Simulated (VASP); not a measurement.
## Cu3N (strained measured structure): one PBE single-point calculation in two programs

```
Cu N
1.0
     3.56807    0.00000    0.00000
     0.00000    3.56807    0.00000
     0.00000    0.00000    3.56807
Cu N
3 1
Direct
  0.50000 0.00000 0.00000
  0.00000 0.50000 0.00000
  0.00000 0.00000 0.50000
  0.00000 0.00000 0.00000
```

Datasets and cutoffs are each program's own. VASP's cell holds 38 valence electrons and the unnamed code's 62. The unnamed code's stress includes a Pulay correction; VASP's doesn't.

Cutoffs: 520 eV in VASP, 420 eV in the unnamed code. k meshes: 6×6×6 and 6×6×6.

|  | VASP | unnamed code |
| --- | --- | --- |
| gap between bands v and c | -0.48 eV (bands overlap: a metal) | -0.50 eV (bands overlap: a metal) |
| least direct gap | 0.08 eV | 0.04 eV |
| pressure | 40.4 GPa | 39.6 GPa |

Band v is the last that the valence electrons fill when counted band by band, and c is the next. Levels in eV from the top of v, the unnamed code:

```json
{"point": "Γ", "v−1": "-2.42", "v": "-2.31", "c": "1.60", "c+1": "6.11"}
{"point": "X", "v−1": "-1.91", "v": "-1.91", "c": "2.16", "c+1": "3.50"}
{"point": "M", "v−1": "-1.43", "v": "-0.97", "c": "-0.50", "c+1": "4.39"}
{"point": "R", "v−1": "0.00", "v": "0.00", "c": "0.04", "c+1": "0.04"}
```

VASP:

| point | v−1 | v | c | c+1 |
| --- | --- | --- | --- | --- |
| Γ | -2.43 | -2.33 | 1.60 | 6.14 |
| X | -1.91 | -1.91 | 2.18 | 3.51 |
| M | -1.43 | -0.97 | -0.48 | 4.45 |
| R | 0.00 | 0.00 | 0.08 | 0.08 |

The PBE single point behind this (4 atoms in its input) took 25 s (wall time) on one MPI rank of Intel Xeon Platinum 8488C. Launch command: `mpirun -np 1 vasp_std`. The host was shared, so the time is rough.
